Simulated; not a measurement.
# Rigid cleavage in Ni₂Ge

Method: DFT PBEsol, scalar-relativistic, plane waves, PAW. The runs took a 420 eV cutoff, a Γ-centred 14×14×5 mesh and Gaussian smearing (0.15 eV). No spin polarisation. A magnetic state may lie lower. Energies are free energies at this smearing, counted from the undisturbed cell; pressure is positive in compression.

The undisturbed cell (relaxed at this level; it needn't be the usual structure):

```
CELL_PARAMETERS angstrom
-3.97196 0.00000 0.00000
-1.98598 -3.43982 0.00000
0.00000 0.00000 10.02812
ATOMIC_POSITIONS crystal
Ni 0.66667 0.66667 0.06250
Ni 0.66667 0.66667 0.56250
Ni 0.33333 0.33333 0.31250
Ni 0.33333 0.33333 0.81250
Ni 0.00000 0.00000 0.93750
Ni 0.00000 0.00000 0.43750
Ni 0.00000 0.00000 0.18750
Ni 0.00000 0.00000 0.68750
Ge 0.66667 0.66667 0.31250
Ge 0.66667 0.66667 0.81250
Ge 0.33333 0.33333 0.06250
Ge 0.33333 0.33333 0.56250
```

The cut lies on the cell's a–b face, a (0 0 1) plane (indices in the standard cell, whose axes needn't be the Cartesian ones shown) of area 13.66 Å², between layers 1.25 Å apart. Vector c is lengthened by d along the normal with the atoms' Cartesian places fixed: one unrelaxed cut a cell. The cell is metallic on the mesh throughout.

```
d (Å) energy (J/m²)
 0.00           0.00
 0.50           0.84
 1.00           2.02
 3.00           3.94
```

**Question.** Predict the traction dE/dd (GPa) at each point.

**Answer.**
```csv
d (Å),traction dE/dd (GPa)
0.00,0.0
0.50,24.3
1.00,21.2
3.00,2.2
```

Cost: 4 runs of about 14 core-minutes in all, on Arm Neoverse V2 (shared hosts).